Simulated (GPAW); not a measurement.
Cr2C:

```
Cr C
1.0
     2.81554    0.00000    0.00000
    -1.40777    2.43833    0.00000
     0.00000    0.00000    4.23092
Cr C
2 1
Direct
  0.33333 0.66667 0.75329
  0.66667 0.33333 0.24671
  0.00000 0.00000 0.50000
```

The cell comes from a database or a generator and needn't be the stable form of this composition.

Base run:

- Program: GPAW 26.7.0
- Functional: PBEsol
- Potentials or basis: PAW data sets generated in the run's folder for this functional
- Cutoff: 800 eV
- Basis: pw
- k mesh: 8 × 8 × 5
- Occupations: fermi-dirac, width 0.05 eV
- Spin: collinear spin, ferromagnetic start
- Starting moments: [3.0, 3.0, 0.0] μB
- Hubbard terms: Cr d U = 3 eV

Its results: pressure 47.8 GPa; net moment 5.14 μB per cell; site moments Cr +2.58; C -0.21 μB; largest force 0.660 eV/Å.

The run is repeated on the same cell with these changes: hubbard terms from Cr d U = 3 eV to Cr d U = 4 eV. What comes out?

Pressure 71.8 GPa; net moment 6.54 μB per cell; site moments Cr +3.18; C -0.27 μB; largest force 0.919 eV/Å.

Caveats: the pressure on the cell as given is tens of GPa; the U is typed as a test and isn't derived for this compound.

Timing: of two timed runs behind this (PBEsol+U band structure; inputs of 3 atoms), the shorter took 1.8 min of wall time and the longer 2.4 min, on one thread of Arm Neoverse V2. The hosts were shared, so the times are rough.
